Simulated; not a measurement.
## AgPd: equation of state with PBEsol

The system is AgPd.

```
CELL_PARAMETERS angstrom
2.81408 0.00000 0.00000
-1.40704 2.43707 0.00000
0.00000 0.00000 4.67899
ATOMIC_POSITIONS crystal
Ag 0.00000 0.00000 0.50000
Pd 0.66667 0.33333 0.00000
```

The cell comes from a database or a generator and needn't be the stable form of this composition.

```yaml
Program: an electronic-structure code
Task: equation of state
Functional: PBEsol
Potentials_or_basis: all-electron LAPW, scalar-relativistic
Basis_error_allowed: 0.001 eV/atom
k_mesh: 11 × 11 × 6
Occupations: fermi-dirac, width 0.05 eV
Spin: no spin polarisation
```

```yaml
Equilibrium_volume: 15.50 Å³/atom
Bulk_modulus_at_fixed_shape_and_positions: 159 GPa
Pressure_derivative_of_the_bulk_modulus: 5.6
```

Energy against volume, from the lowest point:
| volume (Å³/atom) | energy (meV/atom) |
| --- | --- |
| 15.082 | 5.67 |
| 15.403 | 0.00 |
| 15.724 | 1.21 |
| 16.044 | 8.43 |
| 16.365 | 20.90 |
| 16.686 | 37.94 |
| 17.007 | 58.94 |

All runs of the series together: 5 min on 1 thread of Intel(R) Xeon(R) Processor @ 2.70GHz, on a shared host.

Caveat: the cell was scaled at fixed shape and fractional positions, which overstates the stiffness of a crystal with free parameters, most of all of layers and chains.
